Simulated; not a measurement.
# SrLa2Al2O7 with scf.occupations.width, scf.initial_density.chi_scale, scf.algorithm changed

Level of theory: PBE, no spin polarisation, scalar-relativistic; plane waves to 420 eV (PAW set soft_2), k-mesh 8×8×8. These are the settings of the reference run.

Cell:

```cif
data_structure
_symmetry_space_group_name_H-M 'P 1'
_symmetry_Int_Tables_number 1
_cell_length_a 10.6698
_cell_length_b 10.6698
_cell_length_c 10.6698
_cell_angle_alpha 159.584
_cell_angle_beta 159.584
_cell_angle_gamma 29.029
_cell_volume 147.73
loop_
_atom_site_label
_atom_site_type_symbol
_atom_site_fract_x
_atom_site_fract_y
_atom_site_fract_z
_atom_site_occupancy
Al1 Al 0.09001 0.09001 0.00000 1
Al2 Al 0.90999 0.90999 0.00000 1
La1 La 0.68045 0.68045 0.00000 1
La2 La 0.31955 0.31955 0.00000 1
O1 O 0.40028 0.90028 0.50000 1
O2 O 0.90028 0.40028 0.50000 1
O3 O 0.59972 0.09972 0.50000 1
O4 O 0.09972 0.59972 0.50000 1
O5 O 0.79856 0.79856 0.00000 1
O6 O 0.20144 0.20144 0.00000 1
O7 O 0.00000 0.00000 0.00000 1
Sr1 Sr 0.50000 0.50000 0.00000 1
```

The reference run of this cell is solved again as a single point with these keys changed:

| key | reference run | changed run |
| --- | --- | --- |
| scf.occupations.width | 0.02 | 0.005 |
| scf.initial_density.chi_scale | not typed | 0.3 |
| scf.algorithm | not typed | density_mixing |

Does this change matter?



```
                                    quantity  reference run  changed run
energy, changed less reference (meV an atom)              0          0.0
                              pressure (GPa)            0.0          0.0
                        largest force (eV/Å)           0.00         0.00
                        gap on the mesh (eV)           2.94         2.94
```

The results hardly move, so these settings together matter little here. It took 16 iterations.

Caveats: a single point, atoms not relaxed again; semilocal functionals make gaps too small and can close them.

Run times: of two timed runs behind this (inputs of 12 atoms), the shorter needed 9.8 s of wall time and the longer 29 s, on 8 threads of Arm Neoverse V2. Among them: PBE cell relaxation, 29 s. Launch command: `dft run input.yaml --threads 8 --pin off --max-ram 14336MiB --backend cpu --events-out ev --progress --plain --runs-dir out`. The hosts were shared, so the times are rough. The program was a development build.
